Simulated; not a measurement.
The system is CaSi3Ir.

```
Ir Ca Si
1.0
    -2.09450    2.09450    4.94328
     2.09450   -2.09450    4.94328
     2.09450    2.09450   -4.94328
Ir Ca Si
1 1 3
Direct
  0.64712 0.64712 0.00000
  0.99997 0.99997 0.00000
  0.75904 0.25904 0.50000
  0.25904 0.75904 0.50000
  0.40895 0.40895 0.00000
```

The cell is a database's computed one.

```yaml
Program: an electronic-structure code
Task: single point
Functional: PBE
Potentials_or_basis: built-in PAW
Cutoff: "420 eV (not typed: the program's choice for these potentials)"
k_mesh: 9 × 9 × 9
Occupations: fermi-dirac, width 0.05 eV
Spin: no spin polarisation
```

On this cell: pressure 1.7 GPa; largest force 0.138 eV/Å; band gap on the k mesh none (metal or under the smearing width).

The same run follows on a disturbed copy (atoms moved at random, drawn with an rms of 0.05 Å):

```
CELL_PARAMETERS angstrom
-2.09450 2.09450 4.94328
2.09450 -2.09450 4.94328
2.09450 2.09450 -4.94328
ATOMIC_POSITIONS crystal
Ir 0.63833 0.64037 0.98847
Ca 0.00124 0.00161 0.99612
Si 0.75705 0.24957 0.49043
Si 0.24666 0.74810 0.48882
Si 0.40609 0.40945 0.99419
```

Problem. What changes?

Solution. The energy (extrapolated to zero smearing) moves by +7.1 meV/atom; pressure 2.3 GPa; largest force 0.584 eV/Å; band gap on the k mesh none (metal or under the smearing width).

Forces in eV/Å, atoms in the order of the input:
```
Ir  -0.141  0.065  0.045
Ca  -0.032 -0.059 -0.321
Si   0.213 -0.051  0.247
Si  -0.008  0.014  0.584
Si  -0.032  0.031 -0.555
```

Stress tensor (GPa, compression positive):
```
 1.82  0.01  0.33
 0.01  2.83 -0.02
 0.33 -0.02  2.27
```

Run times: of two timed runs behind this (PBE single point; inputs of 5 atoms), the shorter took 7.8 s of wall time and the longer 34 s, on 2 threads of Intel Xeon at 2.7 GHz. Launch command: `dft run input.yaml --threads 2 --pin off --max-ram 5120MiB --backend cpu --events-out ev --progress --plain --runs-dir out`. The hosts were shared, so the times are rough. The program was a development build.
